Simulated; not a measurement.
# Magnetovolume behaviour of GdMg₃ (Fm-3m)

```yaml
crystal:
  lattice:
    - [0.00000, 3.65500, 3.65500]
    - [3.65500, 0.00000, 3.65500]
    - [3.65500, 3.65500, 0.00000]
  atoms:
    - { symbol: Gd, position: [0.00000, 0.00000, 0.00000] }
    - { symbol: Mg, position: [0.50000, 0.50000, 0.50000] }
    - { symbol: Mg, position: [0.25000, 0.25000, 0.25000] }
    - { symbol: Mg, position: [0.75000, 0.75000, 0.75000] }
```

The reference geometry is a structure as deposited in COD; nothing is relaxed.

The runs share PBE, 6×6×6 k mesh, Fermi–Dirac smearing of 0.03 eV. PAW means the program on its default frozen-core files; LAPW is all-electron LAPW. Site moments are integrated in spheres about the atoms, whose radii differ between the methods. Start moments of the first PAW run (μB): Gd1 7.

The cell shown is scaled evenly to other volumes, and every spin-polarised run starts from the same moments.

The search for lower states is left at its default.

| V/V₀ | Å³/atom | M PAW (μB/cell) | M LAPW (μB/cell) | largest site moment, PAW (μB) | P PAW (GPa) | P LAPW (GPa) | F − F(unpolarised), PAW (meV/atom) |
| --- | --- | --- | --- | --- | --- | --- | --- |
| 0.72 | 17.58 | 7.03 | 7.03 | 6.95 | 25.5 | 25.5 | ? |
| 0.8 | 19.53 | 7.05 | – | 6.98 | ? | – | -1860 |
| 0.85 | 20.75 | 7.08 | – | 7.00 | 9.7 | – | -1865 |
| 0.9 | 21.97 | 7.12 | – | 7.02 | 6.0 | – | -1866 |
| 0.95 | 23.19 | 7.15 | – | 7.03 | 3.0 | – | -1866 |
| 1 | 24.41 | 7.18 | 7.18 | 7.04 | 0.7 | 0.7 | – |
| 1.05 | 25.63 | 7.20 | 7.20 | 7.04 | -1.1 | -1.1 | – |
| 1.1 | 26.85 | 7.20 | 7.19 | 7.04 | -2.5 | -2.5 | – |
| 1.18 | 28.81 | 7.17 | – | 7.03 | ? | – | – |

Task: What belongs in the row "0.8", column "P PAW (GPa)"?

Result: 14.6.

Task: Give the missing entry: row "0.72", column "F − F(unpolarised), PAW (meV/atom)".

Result: -1842.

Task: Fill in "P PAW (GPa)" for the row "1.18".

Result: -4.2.

The moments survive down to the smallest volume, V/V₀ = 0.72 at 26 GPa, where the largest is 6.95 μB.

Task: Fit a third-order Birch–Murnaghan equation to the PAW pressures of the magnetic runs between 0.85 and 1.11 V₀. What are the zero-pressure volume and bulk modulus?

Result: V = 24.88 Å³/atom (1.019 V₀), B = 38 GPa, B′ = 3.9, with a worst miss of 0.01 GPa. Cell shape and inner coordinates are held, so these aren't the relaxed crystal's values unless symmetry fixes them.

Without U a semilocal functional puts the f levels too near the Fermi level, which can change moments and the order of magnetic states; site and cell moments are spin moments.  Spin–orbit coupling is left out although heavy atoms are present. With open f shells a run can end in a state that isn't the lowest. These are results for the start and cell typed. The real compound can order otherwise, in a larger cell, or not at all, since semilocal functionals at zero temperature often overstate magnetism. Left out because they may lie on a higher state: PAW, no spin polarisation; PAW, volume scaled by 1.05, no spin polarisation; PAW, volume scaled by 1.1, no spin polarisation; PAW, volume scaled by 1.18, no spin polarisation.

Cost: 18 timed runs behind this (inputs of 4 atoms) took 1.4 to 20 s of wall time each (median 6.2 s), on 2 threads of Arm Neoverse V1. Launch command: `dft run input.yaml --threads 2 --pin off --max-ram 6144MiB --backend cpu --events-out ev --progress --plain --runs-dir out`. The hosts were shared, and the program was a development build.
